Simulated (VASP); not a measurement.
# Sr2CdWO6: single point with RPBE

Crystal: Sr2CdWO6.

```xyz
10
Lattice="0.0000 4.1775 4.1775 4.1775 0.0000 4.1775 4.1775 4.1775 0.0000" Properties=species:S:1:pos:R:3 pbc="T T T"
W     0.0000    0.0000    0.0000
Cd    4.1775    4.1775    4.1775
Sr    6.2662    6.2662    6.2662
Sr    2.0887    2.0887    2.0887
O     6.4136    4.1775    4.1775
O     1.9413    4.1775    4.1775
O     4.1775    6.4136    4.1775
O     4.1775    1.9413    4.1775
O     4.1775    4.1775    6.4136
O     4.1775    4.1775    1.9413
```

The cell comes from a database or a generator and needn't be the stable form of this composition.

* Program: VASP 6.6.1
* Task: single point
* Functional: RPBE
* Potentials or basis: VASP PAW PBE potentials, release 64 (W, Cd, Sr_sv, O)
* Cutoff: 500 eV
* k mesh: 6 × 6 × 6
* Occupations: gaussian, width 0.1 eV
* Spin: no spin polarisation
* Further INCAR settings: ALGO = Normal; EDIFF = 1.00e-06; NBANDS = 48

```json
{"Pressure": "1.5 GPa", "Largest force": "0.392 eV/Å", "Band gap on the k mesh": "2.91 eV, indirect (least direct gap 3.04 eV)"}
```

Forces on the atoms (eV/Å):
```
W    0.000  0.000  0.000
Cd   0.000  0.000  0.000
Sr   0.000  0.000  0.000
Sr   0.000  0.000  0.000
O    0.392  0.000  0.000
O   -0.392  0.000  0.000
O    0.000  0.392  0.000
O    0.000 -0.392  0.000
O    0.000  0.000  0.392
O    0.000  0.000 -0.392
```

Levels at points of the mesh, in eV from the valence-band top:
| k point | band 34 | band 35 | band 36 | band 37 | band 38 | band 39 | band 40 | band 41 |
| --- | --- | --- | --- | --- | --- | --- | --- | --- |
| (0.00, 0.00, 0.00) | -0.75 | -0.13 | -0.13 | -0.13 | 3.13 | 3.13 | 3.13 | 4.06 |
| (0.50, 0.00, 0.00) | -0.72 | -0.43 | 0.00 | 0.00 | 3.04 | 3.26 | 3.26 | 5.91 |
| (0.50, 0.50, 0.00) | -0.96 | -0.73 | -0.73 | -0.20 | 2.91 | 3.74 | 3.74 | 4.43 |

Run time: 5.3 min on 1 thread of AMD EPYC 7571 (shared host), peak memory 0.34 GiB.

Caveat: the PAW data sets were made with another functional, which shifts forces and pressure a little; spin-orbit coupling is left out, which moves the levels of the heavy elements. A k mesh can miss the band edges.
